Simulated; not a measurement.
Density of states of a CdO cell (a packing that fell into a crystal (Fm-3m at 0.1 Å)), per eV and atom, broadened by Gaussian smearing of width 0.1 eV and averaged over bins of 0.2 eV, from 8 eV under the Fermi level at most up to where the solved bands end.

Theory: DFT PBE, scalar-relativistic, plane waves, PAW.

Settings: cutoff 420 eV, Γ-centred mesh 4×4×4 on the computed 14-atom cell, Gaussian smearing of 0.02 eV; no spin polarisation.

```
Cd O
1.0
     5.77890    0.53317    0.55755
     0.50065    5.78794   -0.54509
     0.46025   -0.47964    5.81328
Cd O
7 7
Direct
  0.36963 0.19547 0.53139
  0.79821 0.33832 0.81710
  0.94107 0.05261 0.24568
  0.08392 0.76689 0.67424
  0.22677 0.48118 0.10281
  0.51249 0.90975 0.95996
  0.65535 0.62403 0.38853
  0.86964 0.69546 0.03138
  0.44106 0.55260 0.74567
  0.58392 0.26689 0.17425
  0.29821 0.83832 0.31710
  0.01250 0.40975 0.45996
  0.72678 0.98118 0.60282
  0.15534 0.12404 0.88853
```

```csv
E − E_F (eV),total,Cd 4d,O 2p,Cd 5s,O 2s
-7.55,0.022,0.016,0.003,0.002,0.000
-7.35,0.386,0.303,0.054,0.028,0.000
-7.15,2.194,1.871,0.247,0.069,0.003
-6.95,5.327,4.797,0.456,0.055,0.009
-6.75,4.382,4.014,0.332,0.018,0.009
-6.55,2.192,2.063,0.116,0.005,0.004
-6.35,3.058,2.975,0.070,0.003,0.008
-6.15,5.338,5.254,0.049,0.002,0.031
-5.95,1.955,1.890,0.021,0.001,0.042
-5.75,0.144,0.134,0.002,0.000,0.008
-5.55,0.002,0.002,0.000,0.000,0.000
-5.35,0.000,0.000,0.000,0.000,0.000
-5.15,0.000,0.000,0.000,0.000,0.000
-4.95,0.000,0.000,0.000,0.000,0.000
-4.75,0.000,0.000,0.000,0.000,0.000
-4.55,0.000,0.000,0.000,0.000,0.000
-4.35,0.000,0.000,0.000,0.000,0.000
-4.15,0.012,0.000,0.011,0.000,0.000
-3.95,0.024,0.001,0.021,0.001,0.000
-3.75,0.378,0.068,0.226,0.073,0.004
-3.55,1.323,0.215,0.796,0.267,0.019
-3.35,1.649,0.226,1.004,0.341,0.044
-3.15,1.012,0.130,0.608,0.220,0.035
-2.95,0.237,0.023,0.150,0.047,0.011
-2.75,0.321,0.025,0.219,0.050,0.015
-2.55,0.431,0.032,0.323,0.048,0.011
-2.35,0.480,0.028,0.402,0.022,0.005
-2.15,0.608,0.033,0.528,0.014,0.005
-1.95,0.678,0.041,0.598,0.008,0.002
-1.75,0.815,0.053,0.709,0.020,0.002
-1.55,0.896,0.065,0.780,0.014,0.002
-1.35,0.905,0.056,0.808,0.011,0.002
-1.15,1.109,0.082,0.978,0.016,0.002
-0.95,0.965,0.083,0.841,0.010,0.003
-0.75,0.745,0.074,0.643,0.005,0.002
-0.55,0.778,0.080,0.668,0.009,0.004
-0.35,0.859,0.097,0.742,0.004,0.002
-0.15,0.668,0.079,0.580,0.001,0.000
0.05,0.118,0.015,0.102,0.000,0.000
0.25,0.001,0.000,0.001,0.000,0.000
0.45,0.000,0.000,0.000,0.000,0.000
0.65,0.002,0.000,0.001,0.001,0.000
0.85,0.052,0.000,0.020,0.024,0.008
1.05,0.013,0.000,0.005,0.006,0.002
1.25,0.040,0.000,0.015,0.018,0.005
1.45,0.027,0.000,0.011,0.012,0.004
1.65,0.002,0.000,0.001,0.001,0.000
1.85,0.055,0.001,0.022,0.025,0.007
2.05,0.066,0.001,0.028,0.029,0.008
2.25,0.012,0.000,0.005,0.005,0.002
2.45,0.065,0.000,0.023,0.032,0.007
2.65,0.092,0.001,0.035,0.044,0.009
2.85,0.095,0.001,0.038,0.045,0.009
3.05,0.040,0.000,0.015,0.019,0.004
3.25,0.115,0.001,0.043,0.057,0.009
3.45,0.202,0.003,0.076,0.101,0.015
3.65,0.071,0.001,0.016,0.045,0.004
3.85,0.225,0.002,0.067,0.117,0.012
4.05,0.201,0.001,0.046,0.120,0.008
4.25,0.487,0.003,0.108,0.315,0.018
4.45,0.361,0.002,0.071,0.204,0.010
4.65,0.359,0.001,0.081,0.201,0.010
4.85,0.147,0.001,0.033,0.092,0.004
5.05,0.443,0.001,0.082,0.252,0.007
5.25,0.486,0.001,0.092,0.255,0.006
5.45,0.256,0.001,0.052,0.129,0.003
5.65,0.325,0.001,0.060,0.181,0.002
5.85,0.337,0.001,0.072,0.208,0.002
```

The columns after the total are the largest Löwdin projections on the valence shells of the potentials, so they needn't add up, and the weight of a shell that a potential lacks goes to other orbitals. The cell has no gap on the mesh.

Spin polarisation was left out, and a magnetic state may lie lower. The smearing is narrow for a metal on this mesh.

Cost: 2 runs of about 3.5 core-minutes in all (earlier runs that led there not counted), on Intel Xeon 6975P-C (Granite Rapids) (shared hosts).